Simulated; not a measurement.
# MnRh: constraining the magnetisation

System: MnRh, an experimental structure (space group Pm-3m); the cell holds 2 atoms. Source: COD entry 1522186, which need not be the ambient phase.

```xyz
2
Lattice="3.0440 0.0000 0.0000 0.0000 3.0440 0.0000 0.0000 0.0000 3.0440" Properties=species:S:1:pos:R:3 pbc="T T T"
Rh    1.5220    1.5220    1.5220
Mn    0.0000    0.0000    0.0000
```

Site labels below count the atoms in this order, from 1.

All numbers below come from an electronic-structure code, DFT, PBE, PAW, plane waves, scalar-relativistic.

* Plane-wave cutoff: 420 eV
* k-point mesh: 9×9×9 (Γ-centred)
* Occupations: Fermi–Dirac smearing, 0.1 eV
* Valence electrons: 32

Moments by site are taken inside atomic spheres; the rest lies between them.

Each run fixes N↑ − N↓ and starts with that moment spread in parallel over the Rh, Mn atoms; no search for lower states follows. Energies are free energies per cell above the lowest run, the runs with a free moment included. A row is the solution that its start led to, not a proven minimum at that M. The run at M = 0 starts without moments and gives the spin-unpolarised solution; a state with cancelling moments wasn't tried, and may lie lower. The program warns that the SCF threshold is loose for stress, so pressures can be off by 0.1 GPa or more.

The run at M = 3.19 μB took 1.2 s on 2 threads of Intel(R) Xeon(R) Platinum 8488C, on a shared host, peak memory 0.4 GiB.

```csv
fixed M (μB/cell),F − F(lowest) (meV/cell),moments of Rh1 Mn2 (μB),absolute moment (μB),pressure (GPa)
0.00,1203,0.00 0.00,0.00,-18.6
0.80,1085,-0.27 1.09,1.45,-15.0
1.60,848,-0.32 1.92,2.35,-12.0
2.39,553,-0.23 2.60,2.97,-8.6
3.19,248,0.08 3.08,3.40,-5.8
3.99,6,0.47 3.44,4.08,-2.4
4.79,198,0.80 3.75,4.79,4.2
5.58,778,1.19 4.00,5.58,13.3
6.38,1934,1.60 4.18,6.38,25.5
```

The lowest fixed-moment run is the one at M = 3.99 μB (6 meV). With the constraint released: “parallel moments, free total moment [Rh1 1.00, Mn2 4.50 μB]” ends at 4.08 μB, 0 meV; “parallel moments scaled by 0.1, free total moment [Rh1 0.10, Mn2 0.45 μB]” ends at 4.08 μB, 0 meV. No free run was started from the rows with opposed moments, so the zero need not be the lowest state of the cell. At M = 0.80 μB the absolute moment far exceeds M, as opposite spins partly cancel within or between atoms, so the M = 0 row needn't join the others.
